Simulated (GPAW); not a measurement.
Crystal: MgSe.

```
CELL_PARAMETERS angstrom
4.22147 0.00000 0.00000
-2.11073 3.65590 0.00000
0.00000 0.00000 6.81672
ATOMIC_POSITIONS crystal
Se 0.33333 0.66667 0.37669
Se 0.66667 0.33333 0.87669
Mg 0.33333 0.66667 0.99831
Mg 0.66667 0.33333 0.49831
```

The cell comes from a database or a generator and needn't be the stable form of this composition.

- Program: GPAW 26.7.0
- Task: single point
- Functional: PBE
- Potentials or basis: GPAW PAW data sets (gpaw-data 1.2.1)
- Cutoff: 800 eV
- Basis: pw
- k mesh: 7 × 7 × 4
- Occupations: fermi-dirac, width 0.05 eV
- Spin: no spin polarisation

On this cell: pressure 1.1 GPa; largest force 0.011 eV/Å; band gap on the k mesh 2.68 eV, direct.

The same run follows on a disturbed copy (atoms moved at random, drawn with an rms of 0.05 Å):

```xyz
4
Lattice="4.2215 0.0000 0.0000 -2.1107 3.6559 0.0000 0.0000 0.0000 6.8167" Properties=species:S:1:pos:R:3 pbc="T T T"
Se   -0.0322    2.4457    2.5576
Se    2.1003    1.1836    5.9392
Mg   -0.0158    2.4243    6.7987
Mg    2.1149    1.2473    3.4148
```

Problem. What changes?

Solution. The energy moves by +3.6 meV/atom; pressure 1.2 GPa; largest force 0.353 eV/Å; band gap on the k mesh 2.68 eV, direct.

Forces on the atoms (eV/Å):
```
Se   0.187  0.088  0.008
Se  -0.026  0.122  0.307
Mg   0.020 -0.103 -0.032
Mg  -0.181 -0.107 -0.283
```

Stress tensor (GPa, compression positive):
```
 0.78  0.33 -0.18
 0.33  0.92 -0.25
-0.18 -0.25  1.80
```

Run times: of two timed runs behind this (PBE single point; inputs of 4 atoms), the shorter took 65 s of wall time and the longer 4.4 min, on one thread of Intel Xeon at 2.7 GHz. The hosts were shared, so the times are rough.
